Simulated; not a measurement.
The system is I.

```
CELL_PARAMETERS angstrom
3.63503 -2.39502 0.00000
3.63503 2.39502 0.00000
0.00000 0.00000 9.79344
ATOMIC_POSITIONS crystal
I 0.64930 0.35070 0.38440
I 0.14930 0.85070 0.11560
I 0.35070 0.64930 0.61560
I 0.85070 0.14930 0.88440
```

- Program: an electronic-structure code
- Task: relaxation of cell and atoms
- Functional: BLYP
- Potentials or basis: built-in PAW
- Cutoff: 420 eV (not typed: the program's choice for these potentials)
- k mesh: 7 × 7 × 3
- Occupations: fermi-dirac, width 0.05 eV
- Spin: no spin polarisation

At the start: volume 42.63 Å³/atom.

Question: How do energy, volume and symmetry change on relaxing?

Answer: It ends after 27 steps and the volume is 79.82 Å³/atom (+87.2 %); space group Cmce (No. 64, to 0.05 Å).

The path:
```csv
step,energy change (eV),largest force (eV/Å),volume (Å³)
1,0.0000,1.1008,170.52
2,-0.3188,0.0675,191.08
3,-0.3936,0.0525,201.49
4,-0.4323,0.0383,211.15
5,-0.4380,0.0017,215.93
6,-0.4393,0.0072,213.15
7,-0.4658,0.0073,213.15
8,-0.4856,0.0111,218.33
9,-0.5089,0.0238,227.13
10,-0.5244,0.0067,235.77
11,-0.5292,0.0044,244.88
12,-0.5295,0.0005,243.36
13,-0.5295,0.0007,243.68
14,-0.5413,0.0006,243.68
15,-0.5490,0.0033,249.24
16,-0.5585,0.0045,257.82
17,-0.5656,0.0046,266.51
18,-0.5684,0.0054,275.43
19,-0.5684,0.0018,275.30
20,-0.5755,0.0017,275.30
21,-0.5805,0.0003,283.61
22,-0.5849,0.0014,292.75
23,-0.5880,0.0012,301.73
24,-0.5907,0.0012,301.73
25,-0.5937,0.0006,310.50
26,-0.5961,0.0004,319.28
27,-0.5974,0.0004,319.28
```

Final structure:
```yaml
crystal:
  lattice:
    - [6.40345, -2.49270, 0.00000]
    - [6.40345, 2.49270, 0.00000]
    - [0.00000, 0.00000, 10.00146]
  atoms:
    - { symbol: I, position: [0.64809, 0.35191, 0.37890] }
    - { symbol: I, position: [0.14809, 0.85191, 0.12110] }
    - { symbol: I, position: [0.35191, 0.64809, 0.62110] }
    - { symbol: I, position: [0.85191, 0.14809, 0.87890] }
```

Caveat: the volume moved by over 15 %; the plane-wave basis is chosen anew once the cell has moved, so the energies of steps on either side of that aren't comparable; the volume moved by +87 % from the deposited cell, more than functionals usually miss; the PAW data sets come from PBE, with cores solved anew for the run's functional, which leaves a small shift of forces and pressure.

The BLYP cell relaxation behind this (4 atoms in its input) needed 70 s of wall time on 2 threads of AMD EPYC 9R45 (Zen 5), with a peak memory of 0.78 GiB. Launch command: `dft run input.yaml --threads 2 --pin off --max-ram 5632MiB --backend cpu --events-out ev --progress --plain --runs-dir out`. The host was shared, so the time is rough. The program was a development build.
